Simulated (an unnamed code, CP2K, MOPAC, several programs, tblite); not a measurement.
**Many methods on one cell: K3GaF6 (Fm-3m)**

K3GaF6 (started from an entry of an open crystallographic database), relaxed with r2SCAN in the unnamed code, was computed with several methods. The symmetry is Fm-3m (No. 225, cubic); a = 8.694 Å in the conventional setting, 16.43 Å³ an atom. K has 12 F at 3.09 Å; K has 6 F at 2.46 Å; Ga has 6 F at 1.89 Å; F has 1 Ga at 1.89 Å and 5 K at 2.46–3.09 Å. The values are computed, spin-unpolarised, and not measurements.

```cif
data_structure
_symmetry_space_group_name_H-M 'P 1'
_symmetry_Int_Tables_number 1
_cell_length_a 6.1476
_cell_length_b 6.1476
_cell_length_c 6.1476
_cell_angle_alpha 60.000
_cell_angle_beta 60.000
_cell_angle_gamma 60.000
_cell_volume 164.28
loop_
_atom_site_label
_atom_site_type_symbol
_atom_site_fract_x
_atom_site_fract_y
_atom_site_fract_z
_atom_site_occupancy
K1 K 0.25000 0.25000 0.25000 1
K2 K 0.75000 0.75000 0.75000 1
K3 K 0.00000 0.00000 0.00000 1
Ga1 Ga 0.50000 0.50000 0.50000 1
F1 F 0.71725 0.28275 0.28275 1
F2 F 0.28275 0.71725 0.28275 1
F3 F 0.28275 0.71725 0.71725 1
F4 F 0.71725 0.28275 0.71725 1
F5 F 0.28275 0.28275 0.71725 1
F6 F 0.71725 0.71725 0.28275 1
```

Gaps and times are for a single point on this cell; volume and bulk modulus come from each method's own relaxation or energy curve at fixed shape, which is too stiff where a cell has free coordinates or axes. Times are rough, from shared hosts (AMD EPYC 9R45 96-Core Processor), and each method has its own mesh and cell size. A double dagger marks a value from a curve with shape and coordinates held. GFN1-xTB (tblite): levels, charges or heat of formation failed a check of plausibility, so no values are given. PM6 (MOPAC), PM7 (MOPAC), GFN1-xTB (tblite) treat a cluster of cells at its zone centre, which samples few k points: where these miss a band edge, the gap comes out too large for that reason alone. Gaps from k meshes are read at a limited set of points (mesh, symmetry points, PBE's band edges), so each method's own least gap may be somewhat smaller. xTB and the PM methods were fitted mostly to molecules, and can miss a solid's gap by electronvolts. Minimal bases can be far off for gaps. d marks a direct gap, i an indirect one (no mark: not told apart), a dash a value that wasn't computed or didn't pass its checks.

```csv
method,kind,gap (eV),own volume (Å³/atom),bulk modulus (GPa),atoms computed,processor time
PM7 (MOPAC),semi-empirical,11.69,–,–,40,–
PM6 (MOPAC),semi-empirical,10.71,–,–,40,–
light PBE (260 eV and a coarse mesh),light plane-wave,6.09 d,–,–,10,0.93 s
GFN1-xTB (tblite),tight binding,–,–,–,40,–
PBE,semilocal,6.15 d,17.42,52‡,10,3.4 s
r2SCAN,semilocal,6.97 d,16.43,63‡,10,7.2 s
PBE/SZV (CP2K),small basis,4.45 d,–,–,10,–
PBE/DZVP (CP2K),small basis,6.18 d,17.53‡,52‡,10,–
```

Against r2SCAN (6.97 eV) and with closed or daggered gaps left aside, the nearest gap at the points sampled is that of PBE/DZVP (CP2K) (-0.79 eV) and the farthest that of PM7 (MOPAC) (+4.72 eV). r2SCAN is only a yardstick of convenience: semilocal gaps usually lie below measured ones, which GLLB-SC and hybrids aim to mend.

Volumes against r2SCAN's: PBE +6.0 %.

Runs without a result: GFN2-xTB (tblite) (single point), GLLB-SC (GPAW) (single point).
